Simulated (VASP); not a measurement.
Wanted: the native input for a VASP 6.6.1 run.

| Property | Result |
| --- | --- |
| Task | relaxation of cell and atoms |
| Functional | PBEsol |
| Dispersion | D4 |
| Potentials or basis | VASP PAW PBE potentials, release 54 (Zn, Ni) |
| Cutoff | 600 eV |
| k mesh | 9 × 9 × 9 |
| Occupations | fermi-dirac, width 0.1 eV |
| Spin | collinear spin, ferromagnetic start |
| Starting moments | [0.0, 1.0] μB |
| Fixed moment | 0 μB |
| Hubbard terms | Ni d U = 6.2 eV |
| Further INCAR settings | ALGO = Normal; EDIFF = 1e-07; IBRION = 2; EDIFFG = -0.005; NSW = 60; ISIF = 3 |

The structure of ZnNi lies in ZnNi.cif:

```cif
data_ZnNi
_cell_length_a 2.90830000
_cell_length_b 2.90830000
_cell_length_c 2.90830000
_cell_angle_alpha 90.00000000
_cell_angle_beta 90.00000000
_cell_angle_gamma 90.00000000
_space_group_name_H-M_alt 'Pm-3m'
_space_group_name_Hall '-P 4 2 3'
_space_group_IT_number 221
loop_
_space_group_symop_operation_xyz
'x,y,z'
'-x,-y,-z'
'-y,x,z'
'y,-x,-z'
'-x,-y,z'
'x,y,-z'
'y,-x,z'
'-y,x,-z'
'x,-y,-z'
'-x,y,z'
'-y,-x,-z'
'y,x,z'
'-x,y,-z'
'x,-y,z'
'y,x,-z'
'-y,-x,z'
'z,x,y'
'-z,-x,-y'
'z,-y,x'
'-z,y,-x'
'z,-x,-y'
'-z,x,y'
'z,y,-x'
'-z,-y,x'
'-z,x,-y'
'z,-x,y'
'-z,-y,-x'
'z,y,x'
'-z,-x,y'
'z,x,-y'
'-z,y,x'
'z,-y,-x'
'y,z,x'
'-y,-z,-x'
'x,z,-y'
'-x,-z,y'
'-y,z,-x'
'y,-z,x'
'-x,z,y'
'x,-z,-y'
'-y,-z,x'
'y,z,-x'
'-x,-z,-y'
'x,z,y'
'y,-z,-x'
'-y,z,x'
'x,-z,y'
'-x,z,-y'
loop_
_atom_site_label
_atom_site_type_symbol
_atom_site_symmetry_multiplicity
_atom_site_Wyckoff_symbol
_atom_site_fract_x
_atom_site_fract_y
_atom_site_fract_z
_atom_site_occupancy
Zn1 Zn 1 b 0.5000000000 0.5000000000 0.5000000000 1
Ni1 Ni 1 a 0.0000000000 0.0000000000 0.0000000000 1
```

The structure of ZnNi lies in POSCAR:

```
Zn Ni
 1.0000000000000000
     2.9083000000000001    0.0000000000000000    0.0000000000000000
     0.0000000000000000    2.9083000000000001    0.0000000000000000
     0.0000000000000000    0.0000000000000000    2.9083000000000001
 Zn  Ni 
   1   1
Cartesian
  1.4541500000000001  1.4541500000000001  1.4541500000000001
  0.0000000000000000  0.0000000000000000  0.0000000000000000
```

One way to write it, as run:

INCAR

```
SYSTEM = ZnNi
ALGO = Normal
EDIFF = 1E-7
EDIFFG = -0.005
ENCUT = 600
GGA = PS
IBRION = 2
ISIF = 3
ISMEAR = -1
ISPIN = 2
IVDW = 13
LASPH = .True.
LCHARG = .False.
LDAU = .True.
LDAUJ = 0 0
LDAUL = -1 2
LDAUPRINT = 1
LDAUTYPE = 2
LDAUU = 0 6.2
LMAXMIX = 4
LORBIT = 11
LREAL = .False.
LWAVE = .False.
MAGMOM = 0 1
NELM = 150
NSW = 60
NUPDOWN = 0
PREC = Accurate
SIGMA = 0.1
```

KPOINTS

```
k-points
0
Gamma
  9 9 9
  0 0 0
```

Potentials or basis: VASP PAW PBE potentials, release 54 (Zn, Ni).

The run is started by

```bash
$ ase convert -i cif -o vasp ZnNi.cif POSCAR
$ cat potpaw_PBE.54/Zn/POTCAR potpaw_PBE.54/Ni/POTCAR > POTCAR
$ mpirun -np 1 vasp_std > vasp.out
```

It gave:

- Relaxed volume: 10.71 Å³/atom
- Relaxed cell: a = 2.777 Å, b = 2.777 Å, c = 2.777 Å, α = 90.00°, β = 90.00°, γ = 90.00°
- Space group after relaxing (to 0.05 Å): Pm-3m (No. 221)
- Energy gained by relaxing: 103.7 meV/atom
- Ionic steps: 6
- Pressure after relaxing: 0.0 GPa
- Net moment: 0.00 μB per cell
- Valence electrons inside the program's atomic spheres: Zn 11.01; Ni 9.75
- Dispersion energy per atom: -0.261 eV

Caveat: the PAW data sets were made with another functional, which shifts forces and pressure a little; the volume moved by -13 % from the deposited cell, more than functionals usually miss; the total moment is fixed, so each spin has its own Fermi level; the U is typed as a test and isn't derived for this compound.

Run time: 3.2 min on 1 thread of AMD EPYC 7R43 64-Core Processor (Zen 3), on a shared host, peak memory 0.14 GiB.
